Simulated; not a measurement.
TlSbTe2 (R-3m) from a database structure at its r2SCAN+rVV10 geometry, run in a plane-wave code at 3 levels of theory. Calculated for a static, non-magnetic cell.

The LDA input:
```yaml
crystal:
  lattice:
    - [2.2206452831, 1.282090152, 7.7813319003]
    - [-2.2206452831, 1.282090152, 7.7813319003]
    - [0.0, -2.564180304, 7.7813319003]
  atoms:
    - { symbol: Tl, position: [0.0, 0.0, 0.0] }
    - { symbol: Sb, position: [0.5, 0.5, 0.5] }
    - { symbol: Te, position: [0.2403246099, 0.2403246099, 0.2403246099] }
    - { symbol: Te, position: [0.7596753901, 0.7596753901, 0.7596753901] }
kpoints:
  mp_grid: { grid: [6, 6, 6] }
  band_path:
    path:
      - [0.0, 0.0, 0.0]
      - [0.5, 0.5, 0.5]
      - [0.8152350247, 0.1847649753, 0.5]
      - [0.5, -0.1847649753, 0.1847649753]
      - [0.5, 0.0, 0.0]
      - [0.3423824876, -0.3423824876, 0.0]
      - [0.6576175124, 0.0, 0.3423824876]
      - [0.5, 0.0, 0.5]
    npoints: 1
hamiltonian:
  xc: lda
scf:
  occupations: { method: fermi_dirac, width: 0.02 }
  n_extra_bands: 5
output:
  forces: true
  stress: true
  eigenvalues: true
  write_density: true
  write_potential: true
  elf: true
  volumetric_format: npy
```

Main results, then, where recorded, the levels near the gap in eV from the Fermi energy (columns number the bands from 0), one row a point of the path (Γ, T, H₂, H₀, L, S₀, S₂, F):
```
Crystal: 4 atoms, lattice volume = 132.924 Å³
Symmetry: 12 space group operations
Space group: R-3m (ITA 166)
```
```
Basis set: ecut = 420 eV, 2631 PW (Γ), FFT grids on a1−a2, a2, −a2+a3
k-points: 32 of 216
SCF 1 converged in 7 iterations: F = -31137.518248 eV  dr2 = 8.24e-8
Free energy (F): -31137.518248 eV
Internal energy: -31137.518001 eV  (E = F + TS)
E sigma→0 (E₀):  -31137.518124 eV
Entropy (-TS):   -0.000247 eV (-0.062 meV/atom)
Fermi energy:    8.396893 eV
--- Forces (eV/Å), atoms counted from 1 ---
  atom   1  Tl      0.00000      0.00000      0.00000
  atom   2  Sb      0.00000      0.00000      0.00000
  atom   3  Te      0.00000      0.00000    -0.01521
  atom   4  Te      0.00000      0.00000      0.01521
--- Stress (GPa, compression-positive) ---
       -2.022420       0.000000       0.000000
        0.000000      -2.022420       0.000000
        0.000000       0.000000      -2.364903
  P = ⅓ Tr σ = -2.1366 GPa (-21.366 kbar)
```
```tsv
band_26	band_27	band_28	band_29	band_30	band_31	band_32
-2.067	-1.256	-1.256	-0.009	0.009	0.803	0.803
-1.450	-1.373	-1.373	-0.841	1.125	1.135	1.135
-3.594	-2.354	-1.622	-1.314	1.635	1.649	2.849
-3.594	-2.354	-1.622	-1.314	1.635	1.649	2.849
-2.941	-2.519	-2.137	-1.822	2.184	2.335	2.981
-3.752	-2.316	-1.823	-0.811	0.838	2.384	2.476
-3.752	-2.316	-1.823	-0.811	0.838	2.384	2.476
-3.480	-1.402	-1.291	-0.347	0.231	0.606	1.097
```

The LDA gap is direct at Γ: 0.02 eV. (With 0.02 eV of smearing so small a gap leaves both edges partly filled, and it could close between the points sampled.)

r2SCAN. Against the first input these blocks differ (the band path and keys that only write files left aside):
```yaml
hamiltonian:
  xc: r2scan
```

```
Basis set: ecut = 500 eV, 3329 PW (Γ), FFT grids on a1−a3, a2−a3, a3
k-points: 32 of 216
SCF 1 converged in 7 iterations: F = -31948.361400 eV  dr2 = 2.89e-8
Free energy (F): -31948.361400 eV
Internal energy: -31948.361389 eV  (E = F + TS)
E sigma→0 (E₀):  -31948.361395 eV
Entropy (-TS):   -0.000011 eV (-0.003 meV/atom)
Fermi energy:    8.805578 eV
--- Forces (eV/Å), atoms counted from 1 ---
  atom   1  Tl      0.00000      0.00000      0.00000
  atom   2  Sb      0.00000      0.00000      0.00000
  atom   3  Te      0.00000      0.00000    -0.02040
  atom   4  Te      0.00000      0.00000      0.02040
--- Stress (GPa, compression-positive) ---
        0.906226       0.000000       0.000000
        0.000000       0.906226       0.000000
        0.000000       0.000000       0.950923
  P = ⅓ Tr σ = 0.9211 GPa (9.211 kbar)
```
```tsv
band_26	band_27	band_28	band_29	band_30	band_31	band_32
-2.435	-1.611	-1.611	-0.106	0.106	0.702	0.702
-1.727	-1.727	-1.571	-0.952	1.029	1.029	1.077
-3.953	-2.669	-1.900	-1.484	1.671	1.685	2.906
-3.953	-2.669	-1.900	-1.484	1.671	1.685	2.906
-3.228	-2.807	-2.326	-2.162	2.236	2.300	3.139
-4.100	-2.644	-2.042	-1.045	0.886	2.382	2.588
-4.100	-2.644	-2.042	-1.045	0.886	2.382	2.588
-3.879	-1.755	-1.648	-0.452	0.369	0.580	1.060
```

r2SCAN gives a direct gap of 0.21 eV at Γ. With the atoms held, the mean pressure is +0.92 GPa (compression positive).

Q: Another run on the same cell gave
```
Basis set: ecut = 420 eV, 2631 PW (Γ), FFT grids on a1−a3, a2−a3, a3
k-points: 13 of 64
SCF 1 converged in 8 iterations: F = -31889.474957 eV  dr2 = 3.74e-10
SCF 2 stopped early in 8 iterations: F = -31905.989435 eV  dr2 = 1.62e-6
hybrid outer 1: dexx = +1.143e-2 eV, tail = 1.36e-4 eV
SCF 3 converged in 7 iterations: F = -31905.989073 eV  dr2 = 2.27e-10
hybrid outer 2: dexx = +8.125e-7 eV, tail = 1.14e-8 eV, Δε = 3.03e-3 eV, ΔF = 2.90e-4 eV/Å
Free energy (F): -31905.989073 eV
Internal energy: -31905.989067 eV  (E = F + TS)
E sigma→0 (E₀):  -31905.989070 eV
Entropy (-TS):   -0.000006 eV (-0.001 meV/atom)
Fermi energy:    8.754756 eV
--- Forces (eV/Å), atoms counted from 1 ---
  atom   1  Tl      0.00000      0.00000      0.00000
  atom   2  Sb      0.00000      0.00000      0.00000
  atom   3  Te      0.00000      0.00000    -0.19113
  atom   4  Te      0.00000      0.00000      0.19113
--- Stress (GPa, compression-positive) ---
        0.232552       0.000000       0.000000
        0.000000       0.232552       0.000000
        0.000000       0.000000       0.314344
  P = ⅓ Tr σ = 0.2598 GPa (2.598 kbar)
```
```tsv
band_26	band_27	band_28	band_29	band_30	band_31	band_32
-2.634	-1.761	-1.761	-0.150	0.150	0.873	0.873
-1.872	-1.872	-1.743	-1.018	1.223	1.223	1.244
-4.245	-2.899	-2.040	-1.643	1.841	1.844	3.183
-4.245	-2.899	-2.040	-1.643	1.841	1.844	3.183
-3.507	-2.989	-2.558	-2.344	2.447	2.557	3.311
-4.404	-2.870	-2.210	-1.164	1.009	2.614	2.795
-4.404	-2.870	-2.210	-1.164	1.009	2.614	2.795
-4.191	-1.932	-1.803	-0.524	0.426	0.693	1.226
```
Which level of theory and mesh gave it?

A: It is HSE06, judged by the exchange loop and the size of the gap (a near hybrid could fit too), on 4×4×4; the blocks that differ from the first input, but for the band path:
```yaml
kpoints:
  mp_grid: { grid: [4, 4, 4] }
hamiltonian:
  xc: hse06
```
With HSE06 the gap is 0.30 eV and direct, at Γ. The mean stress, +0.3 GPa, is small, and the program warns that its thresholds are loose for a hybrid's stress.

The hybrids run on coarser meshes, which limits their stresses and small splittings of levels.

Totals of different functionals can't be compared.

Spin-orbit coupling is left out; in compounds of Pb, Bi, Tl or Hg it can lower a gap by up to about 1 eV, split its edges or invert the bands.

Timing: 6 timed runs behind this (inputs of 4 atoms) took 5.2 to 67 s of wall time each (median 13 s), on 2 threads of AMD EPYC 7R13 (Zen 3), plus one NVIDIA H100 GPU for one of the runs. For example: LDA single point, 5.2 s on 2 threads; r2SCAN single point, 8.4 s on 2 threads; r2SCAN+rVV10 relaxation, 58 s on 2 threads; HSE06 single point, 67 s on one NVIDIA H100 GPU, with 2 threads. This isn't a like-for-like benchmark. The hosts were shared, and the program was a development build.
